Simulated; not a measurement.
**PbSO3 — 33S NMR of the central transition**

Cell: a computed structure from the Materials Project (it need not be an observed phase), atoms as given.

```
CELL_PARAMETERS angstrom
8.05402 0.00000 0.00000
0.00000 5.57030 0.00000
0.00000 0.00000 6.90710
ATOMIC_POSITIONS crystal
Pb 0.68351 0.25000 0.35836
Pb 0.31649 0.75000 0.64164
Pb 0.81649 0.75000 0.85836
Pb 0.18351 0.25000 0.14164
S 0.96511 0.75000 0.35118
S 0.03489 0.25000 0.64882
S 0.53489 0.25000 0.85118
S 0.46511 0.75000 0.14882
O 0.06228 0.03035 0.78417
O 0.93772 0.53034 0.21583
O 0.43772 0.96966 0.28417
O 0.56228 0.46965 0.71583
O 0.93772 0.96966 0.21583
O 0.06228 0.46965 0.78417
O 0.56228 0.03035 0.71583
O 0.43772 0.53034 0.28417
O 0.31223 0.75000 0.01600
O 0.68777 0.25000 0.98400
O 0.18777 0.25000 0.51600
O 0.81223 0.75000 0.48400
```

Atom numbers follow the list; atoms alike are taken as one site, whose name carries the number of the first.

The numbers come from a DFT calculation (PBE, plane waves and PAW, scalar-relativistic, 420 eV cutoff, Γ-centred 3×5×4 k-points, Fermi–Dirac smearing 0.02 eV).

33S has I = 3/2 and Q = -69.40 mb (Pyykkö 2018); at 28.2 T its Larmor frequency is ν₀ = 92.3 MHz. Only the quadrupole interaction is simulated: positions count from each site's isotropic chemical shift, and shift anisotropy, dipolar and J coupling are left out.

**Question.** Simulate the second-order pattern (static powder, Gaussian broadening 90 kHz) of site S (3 O at 1.54–1.56 Å).

**Answer.** The calculation gives C_Q = 32.3 MHz and η = 0.05, so ν_Q = 16.1 MHz and the centre of gravity lies at -3061 ppm (-282 kHz).

offset (kHz), height and a bar:
```
  -1086.5          1 
  -1030.7         14 ####
   -974.9         58 #################
   -919.1        100 ##############################
   -863.3        100 ##############################
   -807.5         76 #######################
   -751.7         61 ##################
   -695.9         54 ################
   -640.1         49 ###############
   -584.3         46 ##############
   -528.5         43 #############
   -472.7         41 ############
   -416.9         40 ############
   -361.1         39 ###########
   -305.3         38 ###########
   -249.4         37 ###########
   -193.6         37 ###########
   -137.8         37 ###########
    -82.0         37 ###########
    -26.2         35 ##########
     29.6         31 #########
     85.4         30 #########
    141.2         31 #########
    197.0         33 ##########
    252.8         36 ###########
    308.6         39 ############
    364.4         46 ##############
    420.2         58 #################
    476.0         81 ########################
    531.8         68 ####################
    587.7         18 #####
    643.5          1
```

At S V_zz stands upright on the plane through its three neighbours (within 3°).

With ν_Q/ν₀ up to 0.17, terms beyond second order are no longer negligible.

Hardware: 1 thread of Intel Xeon Platinum 8488C (Sapphire Rapids) (x86_64; 16 cores open to the job, memory cap 2.5 GiB, no GPU), a shared host with a load of 0.6 a core. Wall time 47 s, CPU time 46 s, peak memory 0.92 GiB.
